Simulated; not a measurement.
Runs of the program on VO2. It takes space group P4_2/mnm (No. 136, tetragonal). The conventional cell has a = 4.507 Å, b = 4.507 Å, c = 3.044 Å, α = 90.00°, β = 90.00°, γ = 90.00°. V (site symmetry mmm) has 6 O at 1.91 to 1.99 Å as nearest neighbours. Around O (site symmetry m2m) lie 3 V at 1.91 to 1.99 Å. The cell is a database's computed one.

```tsv
task	level	potentials or basis	U	k mesh	cutoff (eV)	points for each segment of the path	hubbard projectors	double counting	gap on the mesh (eV)	pressure (GPa)	moment (μB)	V0 of scaled cells (Å³/atom)	B0 (GPa)	largest force (eV/Å)
band structure	BPBE	built-in PAW	-	6 × 6 × 9	420	14	-	-	none	-9.2	2.00	-	-	0.24
band structure	PBE	SPMS NC	-	6 × 6 × 9	1034	14	-	-	none	(a)	2.00	-	-	0.24
single point	PBE	built-in PAW	-	10 × 10 × 15	420	-	-	-	none	(b)	2.00	-	-	0.24
equation of state	PBE	SPMS NC	-	6 × 6 × 9	1034	-	-	-	-	-	-	9.90	241	-
band structure	LDA+U	built-in PAW	V d U = 1 eV	6 × 6 × 9	420	14	ortho-atomic (the default)	fll (the default)	none	-21.9	2.00	-	-	0.28
band structure	exchange-only PBE	built-in PAW	-	6 × 6 × 9	420	14	-	-	none	11.6	2.00	-	-	0.14
equation of state	BLYP+D3(BJ)	built-in PAW	-	6 × 6 × 9	420	-	-	-	-	-	-	9.82	248	-
```

Alike in all rows: spin collinear, ferromagnetic start; cell as given; smearing fermi-dirac 0.05 eV.

Fill in the values left out.

(a) -9.0; (b) -8.9.

Caveats: semilocal functionals often make such compounds metallic where correlation or magnetic order opens a gap, which also shifts bond lengths (some runs); the PAW data sets come from PBE, with cores solved anew for the run's functional, which leaves a small shift of forces and pressure (some runs); the cell was scaled at fixed shape and fractional positions, which overstates the stiffness of a crystal with free parameters, most of all of layers and chains (some runs); the magnetic or orbital state may not be the lowest (some runs); the potentials were made for another functional, which shifts forces and pressure (some runs).

A gap of «none» marks a metal or a gap under the smearing width.

Timing: 7 timed runs behind this (inputs of 6 atoms) needed 38 s to 5.1 min of wall time each (median 93 s), on 2 threads of AMD EPYC (Zen 3) or Intel Xeon at 2.5 GHz (Skylake/Cascade Lake). Among them: BPBE band structure, 54 s; LDA+U band structure, 54 s; PBE single point, 93 s; PBE band structure, 2.2 min; BLYP+D3(BJ) equation of state, 3.6 min; PBE equation of state, 5.1 min. The times give a sense of scale, and aren't a controlled comparison. The hosts were shared with other jobs. The program was a development build.
